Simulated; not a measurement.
# Ti2C under changes of volume

One of the cells (13.194 Å³/atom); the others are scaled copies at fixed shape and fractional positions:

```
Ti C
1.0
     1.54070    0.88952    4.81377
    -1.54070    0.88952    4.81377
     0.00000   -1.77905    4.81377
Ti C
2 1
Direct
  0.75450 0.75450 0.75450
  0.24550 0.24550 0.24550
  0.50000 0.50000 0.50000
```

The cell comes from a database or a generator and needn't be the stable form of this composition.

* Program: an electronic-structure code
* Functional: PBE
* Potentials or basis: built-in PAW
* Cutoff: 420 eV (not typed: the program's choice for these potentials)
* k mesh: 10 × 10 × 10
* Occupations: fermi-dirac, width 0.05 eV
* Spin: no spin polarisation

| volume (Å³/atom) | energy over the lowest point (meV/atom) | pressure (GPa) | largest force (eV/Å) |
| --- | --- | --- | --- |
| 12.403 | 33.18 | 13.6 | 0.736 |
| 12.667 | 14.87 | 8.8 | 0.476 |
| 12.931 | 4.05 | 4.5 | 0.236 |
| 13.194 | 0.00 | 0.6 | 0.014 |
| 13.458 | 2.07 | -2.9 | 0.191 |
| 13.722 | 9.69 | -6.1 | 0.381 |
| 13.986 | ? | ? | ? |

Problem. What does the run at 13.986 Å³/atom give?

Solution. Energy over the lowest point 22.31 meV/atom; pressure -9.0 GPa; largest force 0.556 eV/Å.

Worked out: A Birch-Murnaghan fit of order 3 (a polynomial in V^(-2/3)) to the other rows has its minimum at 13.23 Å³/atom with B0 = V·E''(V) = 184 GPa and B' = 4.0 at fixed shape and positions, which overstates the stiffness. It gives 22.35 meV/atom at 13.986 Å³/atom, against the run's 22.31, and -dE/dV = -9.1 GPa, against -9.0.

Energies are extrapolated to zero smearing.

Cost: 7 timed runs behind this (PBE single point; inputs of 3 atoms) took 1.8 to 2 s of wall time each (median 1.9 s), on 2 threads of Arm Neoverse V2. Launch command: `dft run input.yaml --threads 2 --pin off --max-ram 5120MiB --backend cpu --events-out ev --progress --plain --runs-dir out`. The hosts were shared, so the times are rough. The program was a development build.
